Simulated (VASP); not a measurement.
## AlP under changes of volume

One of the cells (20.651 Å³/atom); the others are scaled copies at fixed shape and fractional positions:

```xyz
2
Lattice="0.0000 2.7436 2.7436 2.7436 0.0000 2.7436 2.7436 2.7436 0.0000" Properties=species:S:1:pos:R:3 pbc="T T T"
P     4.1153    4.1153    4.1153
Al    0.0000    0.0000    0.0000
```

| Quantity | Value |
| --- | --- |
| Program | VASP 6.6.1 |
| Functional | PBE |
| Potentials or basis | VASP PAW PBE potentials, release 64 (P, Al) |
| Cutoff | 520 eV |
| k mesh | 8 × 8 × 8 |
| Occupations | fermi-dirac, width 0.05 eV |
| Spin | no spin polarisation |

```csv
volume (Å³/atom),energy over the lowest point (meV/atom),pressure (GPa),gap on the mesh (eV)
19.031,?,?,?
19.436,28.11,6.8,1.48
19.841,13.72,4.6,1.53
20.651,0.14,0.9,1.61
21.056,0.00,-0.8,1.65
21.461,3.74,-2.2,1.68
```

Q: What does the run at 19.031 Å³/atom give?

A: Energy over the lowest point 48.28 meV/atom; pressure 9.2 GPa; gap on the mesh 1.44 eV.

Worked out: A Birch-Murnaghan fit of order 3 (a polynomial in V^(-2/3)) to the other rows has its minimum at 20.87 Å³/atom with B0 = V·E''(V) = 83 GPa and B' = 4.1. It gives 48.29 meV/atom at 19.031 Å³/atom, against the run's 48.28, and -dE/dV = 9.2 GPa, against 9.2. A straight line through the other rows of the gap, of slope 2.02 eV per unit of ln V, extrapolates to 1.44 eV, against the run's 1.44.

Energies are extrapolated to zero smearing.

A mesh can miss the band edges.

Timing: 6 timed runs behind this (PBE equation of state; inputs of 2 atoms) took 7.5 to 10 s of wall time each (median 8.8 s), on one MPI rank of AMD EPYC 9R45 (Zen 5). Launch command: `mpirun -np 1 vasp_std > vasp.out`. The hosts were shared, so the times are rough.
